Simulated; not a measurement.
Crystal: CuSiO3.

```
Cu Si O
1.0
     8.95814    0.00000    0.00000
     0.00000    2.86025    0.00000
     0.00000    0.00000    4.91824
Cu Si O
2 2 6
Direct
  0.00000 0.00000 0.50000
  0.50000 0.00000 0.50000
  0.25000 0.50000 0.12214
  0.75000 0.50000 0.87786
  0.75000 0.00000 0.05477
  0.25000 0.00000 0.94523
  0.09725 0.50000 0.30434
  0.90275 0.50000 0.69566
  0.40275 0.50000 0.30434
  0.59725 0.50000 0.69566
```

The cell is a database's computed one.

Base run:

| Item | Value |
| --- | --- |
| Program | unnamed code |
| Functional | PBEsol |
| Potentials or basis | built-in PAW |
| Cutoff | 420 eV (not typed: the program's choice for these potentials) |
| k mesh | 3 × 9 × 6 |
| Occupations | fermi-dirac, width 0.05 eV |
| Spin | no spin polarisation |
| Hubbard terms | Cu d U = 4 eV |

Its results: band gap on the k mesh none (metal or under the smearing width); pressure -2.5 GPa; largest force 0.416 eV/Å.

Task: The run is repeated on the same cell with these changes: hubbard terms from Cu d U = 4 eV to Cu d U = 6 eV. What comes out?

Result: Band gap on the k mesh none (metal or under the smearing width); pressure -2.1 GPa; largest force 0.318 eV/Å.

Caveats: the run has no spin polarisation; U without spin polarisation on a metal has little footing; the PAW data sets come from PBE, with cores solved anew for the run's functional, which leaves a small shift of forces and pressure; the density of states is complete only up to the lowest level of the last band computed.

Two timed runs behind this (inputs of 10 atoms) took 6.9 s of wall time each, on 4 threads of AMD EPYC 9R45 (Zen 5). Launch command: `dft run input.yaml --threads 4 --pin off --max-ram 11264MiB --backend cpu --events-out ev --progress --plain --runs-dir out`. The hosts were shared, and the program was a development build.
